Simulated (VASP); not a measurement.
The system is NbRu.

```
CELL_PARAMETERS angstrom
3.18400 0.00000 0.00000
0.00000 3.18400 0.00000
0.00000 0.00000 3.18400
ATOMIC_POSITIONS crystal
Ru 0.50000 0.50000 0.50000
Nb 0.00000 0.00000 0.00000
```

- Program: VASP 6.6.1
- Task: single point
- Functional: PBE
- Potentials or basis: VASP PAW PBE potentials, release 64 (Ru_pv, Nb_sv)
- Cutoff: 520 eV
- k mesh: 8 × 8 × 8
- Occupations: fermi-dirac, width 0.05 eV
- Spin: no spin polarisation

On this cell: pressure -2.3 GPa; largest force zero by symmetry; band gap on the k mesh none (metal or under the smearing width).

The same run follows on a disturbed copy (atoms moved at random, drawn with an rms of 0.05 Å):

```
CELL_PARAMETERS angstrom
3.18400 0.00000 0.00000
0.00000 3.18400 0.00000
0.00000 0.00000 3.18400
ATOMIC_POSITIONS crystal
Ru 0.50359 0.50824 0.50945
Nb 0.00849 0.99990 0.00095
```

What changes?

The energy (extrapolated to zero smearing) moves by +0.8 meV/atom; pressure -2.2 GPa; largest force 0.085 eV/Å; band gap on the k mesh none (metal or under the smearing width).

Forces on the atoms (eV/Å):
```
Ru   0.033 -0.055 -0.056
Nb  -0.033  0.055  0.056
```

Time and hardware: of two timed runs behind this (PBE single point; inputs of 2 atoms), the shorter took 6.9 s of wall time and the longer 47 s, on one MPI rank of Intel Xeon 6975P-C (Granite Rapids). Launch command: `mpirun -np 1 vasp_std > vasp.out`. The hosts were shared with other jobs, which can slow a run.
